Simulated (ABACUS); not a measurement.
Runs of ABACUS 3.10.1 on MnPt. It takes space group P4/mmm (No. 123, tetragonal). The conventional cell has a = 2.830 Å, b = 2.830 Å, c = 3.660 Å, α = 90.00°, β = 90.00°, γ = 90.00°. Pt (site symmetry 4/mmm) is surrounded by 8 Mn at 2.71 Å and 4 Pt at 2.83 Å. Mn (site symmetry 4/mmm) has 8 Pt at 2.71 Å and 4 Mn at 2.83 Å as nearest neighbours. 

| task | potentials or basis | cell | gap on the mesh (eV) | pressure (GPa) | moment (μB) | V0 of scaled cells (Å³/atom) | B0 (GPa) |
| --- | --- | --- | --- | --- | --- | --- | --- |
| equation of state | PseudoDojo NC SR 0.4.1 PBE standard, TZDP LCAO (the cutoffs set its grid) | as given | - | - | - | 15.14 | 162 |
| single point | PseudoDojo NC SR 0.4.1 PBE standard, TZDP LCAO (the cutoffs set its grid) | as given | none | (b) | 4.24 | - | - |
| single point | PseudoDojo NC SR 0.4.1 PBE standard, DZP LCAO (the cutoffs set its grid) | atoms moved at random, drawn with an rms of 0.05 Å | none | 6.5 | 4.24 | - | - |
| single point | PseudoDojo NC SR 0.4.1 PBE standard, DZP LCAO (the cutoffs set its grid) | as given | none | (a) | 4.24 | - | - |
| equation of state | PseudoDojo NC SR 0.4.1 PBE standard, DZP LCAO (the cutoffs set its grid) | as given | - | - | - | 15.21 | 158 |

Alike in all rows: level PBE; spin collinear, ferromagnetic start; k mesh 9 × 9 × 7; cutoff (eV) 1361; smearing fermi-dirac 0.05 eV.

Question: Estimate the missing entries.

Answer: (a) 6.3; (b) 5.6.

Caveats: the atomic orbitals were generated for these runs and aren't a published set; the basis of atomic orbitals isn't converged, which shifts pressures, moduli and gaps; the cell was scaled at fixed shape and fractional positions, which overstates the stiffness of a crystal with free parameters, most of all of layers and chains (some runs).

A k mesh can miss the band edges, and the runs leave out spin-orbit coupling on Pt.

A gap of «none» marks a metal or a gap under the smearing width.

Wall times with 2 atoms in the input: PBE single point (3 runs), 19 to 37 s each; PBE equation of state (2 runs), 2.2 to 3.5 min each. They ran on 4 MPI ranks of AMD EPYC 7B13 (Zen 3). Launch command: `OMP_NUM_THREADS=1 mpirun -np 4 abacus > log`. Each time covers all that its run computed. The hosts were shared, so the times are rough.
